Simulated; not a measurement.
# Field gradients of Ta2O5 from run to run

Cell of run 1: a Materials Project structure (computed, not necessarily an observed phase).

Space group Pm (No. 6); a = 6.2274, b = 3.8754, c = 7.4249 Å.

```
site  Wyckoff  site symmetry       x       y       z
 Ta1       1a              m  0.0022  0.0000  0.0003
 Ta2       1a              m  0.0028  0.0000  0.5007
 Ta3       1a              m  0.5342  0.0000  0.2503
 Ta4       1a              m  0.4708  0.0000  0.7503
  O5       1b              m  0.0086  0.5000  0.0012
  O6       1b              m  0.0089  0.5000  0.4991
  O7       1b              m  0.5699  0.5000  0.2505
  O8       1b              m  0.4414  0.5000  0.7505
  O9       1a              m  0.3188  0.0000  0.0635
 O10       1a              m  0.8805  0.0000  0.2504
 O11       1a              m  0.6952  0.0000  0.5683
 O12       1a              m  0.3203  0.0000  0.4387
 O13       1a              m  0.1280  0.0000  0.7504
 O14       1a              m  0.6937  0.0000  0.9338
```

One atom of each set is listed.

All runs are DFT with the program (plane waves and PAW, scalar-relativistic unless spin–orbit coupling is named, Γ-centred meshes, Fermi–Dirac smearing where given) in this cell.

Run 1: PBE, gradients read without the response of the cores, atoms as given; 420 eV, 4×6×4 k-points, smearing 0.02 eV.
Run 2: r2SCAN, gradients read without the response of the cores, atoms as given; 500 eV, 4×6×4 k-points, smearing 0.02 eV.
Run 3: PBE with spin–orbit coupling, gradients read without the response of the cores, atoms as given; 420 eV, 4×6×4 k-points, smearing 0.02 eV.

| run | Ta1 V_zz (η) | Ta2 V_zz (η) | Ta3 V_zz (η) |
| --- | --- | --- | --- |
| 1 | -32.0 (0.85) | -32.0 (0.85) | -46.6 (0.74) |
| 2 | ? | ? | ? |
| 3 | -32.3 (0.84) | -32.3 (0.84) | -46.8 (0.74) |

V_zz in 10²¹ V/m²; 3 of the 14 sets of like atoms are followed.

Problem. Estimate the row of run 2.

Solution. Ta1: -31.1 (0.88); Ta2: -31.1 (0.88); Ta3: -46.7 (0.77). It lies nearest to run 1, from whose tensors on these sites it differs by 0.92 at most (largest principal value of the difference, on Ta1). Taken one at a time, the functional (r2SCAN with its higher cutoff) moves the tensors on these sites by up to 0.92 (largest principal value of the change, on Ta1), spin–orbit coupling by 0.32 (Ta1).

In run 2 the atoms aren't at the calculated equilibrium (largest force 0.28 eV/Å). The cell isn't the equilibrium one in run 2 (calculated pressure -7 GPa), and the entry's cell may itself be off.

Timing: 3 timed runs behind this (inputs of 14 atoms) needed 50 s to 6.3 min of wall time each, on one thread of Intel Xeon Platinum 8488C (Sapphire Rapids). Launch command: `dft run input.yaml --threads 1 --pin off --max-ram 3072MiB --backend cpu --events-out ev --progress --plain --runs-dir out`. The hosts were shared, so the times are rough. The program was a development build.
